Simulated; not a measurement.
**Cs2S: a trial structure relaxed**

Aim: relax Cs2S from this start, structure listed in a database for this formula (Pnma, No. 62), and see where it ends.

Program: an electronic-structure code. Level of theory: DFT PBE, scalar-relativistic, plane waves, PAW. These are calculated values, not measurements.

## Step 1: The starting structure

Symmetry: Pnma, No. 62, orthorhombic system. Conventional cell: a = 8.679 Å, b = 5.390 Å, c = 10.505 Å, α = 90.00°, β = 90.00°, γ = 90.00°. Cs (site symmetry m) is surrounded by 3 S at 3.53 to 3.62 Å. Cs (site symmetry m) is surrounded by 4 S at 3.42 to 3.49 Å. S (site symmetry m) has 7 Cs at 3.42 to 3.62 Å as nearest neighbours.

Structure file:

```
CELL_PARAMETERS angstrom
8.67889 0.00000 0.00000
0.00000 5.38962 0.00000
0.00000 0.00000 10.50526
ATOMIC_POSITIONS crystal
Cs 0.47579 0.75000 0.32888
Cs 0.52421 0.25000 0.67112
Cs 0.97579 0.75000 0.17112
Cs 0.02421 0.25000 0.82888
Cs 0.35515 0.75000 0.92591
Cs 0.64485 0.25000 0.07409
Cs 0.85515 0.75000 0.57409
Cs 0.14485 0.25000 0.42591
S 0.25470 0.75000 0.61089
S 0.74530 0.25000 0.38911
S 0.75470 0.75000 0.88911
S 0.24530 0.25000 0.11089
```

## Step 2: Probe: one point at the start

input.yaml reads:

```yaml
crystal:
  lattice:
    - [8.67889093, 0.0, 0.0]
    - [0.0, 5.3896224, 0.0]
    - [0.0, 0.0, 10.50526095]
  atoms:
    - { symbol: Cs, position: [0.47579376, 0.75, 0.32887612] }
    - { symbol: Cs, position: [0.52420624, 0.25, 0.67112388] }
    - { symbol: Cs, position: [0.97579376, 0.75, 0.17112388] }
    - { symbol: Cs, position: [0.02420624, 0.25, 0.82887612] }
    - { symbol: Cs, position: [0.35515434, 0.75, 0.92590942] }
    - { symbol: Cs, position: [0.64484566, 0.25, 0.07409058] }
    - { symbol: Cs, position: [0.85515434, 0.75, 0.57409058] }
    - { symbol: Cs, position: [0.14484566, 0.25, 0.42590942] }
    - { symbol: S, position: [0.25470159, 0.75, 0.61089072] }
    - { symbol: S, position: [0.74529841, 0.25, 0.38910928] }
    - { symbol: S, position: [0.75470159, 0.75, 0.88910928] }
    - { symbol: S, position: [0.24529841, 0.25, 0.11089072] }
basis:
  ecutwfc: 420
kpoints:
  mp_grid: { grid: [2, 4, 2] }
hamiltonian:
  xc: pbe
scf:
  occupations: { method: gaussian, width: 0.1 }
  lower_state_search: "off"
output:
  forces: true
  stress: true
  eigenvalues: true
```

Run with:

```
$ dft run input.yaml --threads 1 --pin off --max-ram 2560MiB --backend cpu --events-out ev --progress --plain --runs-dir out
```

What it wrote (excerpt; [...] marks lines left out):

```text
Warning: RAYON_NUM_THREADS=1 ignored (pool sized by the plan → 1); use --threads N
[...]
Pseudopotentials: kind: paw
Pseudopotential: Cs, paw, valence charge 9, recommended cutoff 420 eV (normal), Cs.paw
Pseudopotential: S, paw, valence charge 6, recommended cutoff 420 eV (normal), S.paw
Functional definition: PBE
[...]
Crystal: 12 atoms, lattice volume = 491.394 Å³
Basis set: ecut = 420 eV, 9569 PW (Γ), exchange–correlation on 120×80×144 points (8 copies of the dense FFT grid, shifted against one another)
Bands: 60, of which v1, the nominal top of the filled ones, is band 48 counted from 1 (47 counted from 0)
Symmetry: 8 space group operations
Space group: Pnma (ITA 62), of the structure as read, at distance tolerance 7.9e-5 Å
[...]
E sigma→0 (E₀):  -48986.367721 eV
Fermi energy:    5.969915 eV
[...]
--- Forces (eV/Å), atoms counted from 1 ---
  atom   1  Cs     0.00918510    -0.00000000     0.03998983
  atom   2  Cs    -0.00918510     0.00000000    -0.03998983
  atom   3  Cs     0.00918510    -0.00000000    -0.03998983
  atom   4  Cs    -0.00918510     0.00000000     0.03998983
  atom   5  Cs    -0.00601296    -0.00000000    -0.00330439
  atom   6  Cs     0.00601296     0.00000000     0.00330439
  atom   7  Cs    -0.00601296     0.00000000     0.00330439
  atom   8  Cs     0.00601296    -0.00000000    -0.00330439
[...]
--- Stress (GPa, compression-positive) ---
        0.425720      -0.000000      -0.000000
       -0.000000       0.335854       0.000000
       -0.000000       0.000000       0.281578
  P = ⅓ Tr σ = 0.3477 GPa (3.477 kbar)
--- Band table (eV; the first three rows and the last of 12) ---
[...]
```

Hardware: 1 thread of Arm Neoverse V1, shared host; peak memory 0.71 GiB.

The probe gives pressure 0.3 GPa, largest force 0.04 eV/Å, gap on this mesh 2.19 eV. The gap decides the next run's mesh: 4×6×4 points and a smearing of 0.02 eV.

[end of part 1 of 3]
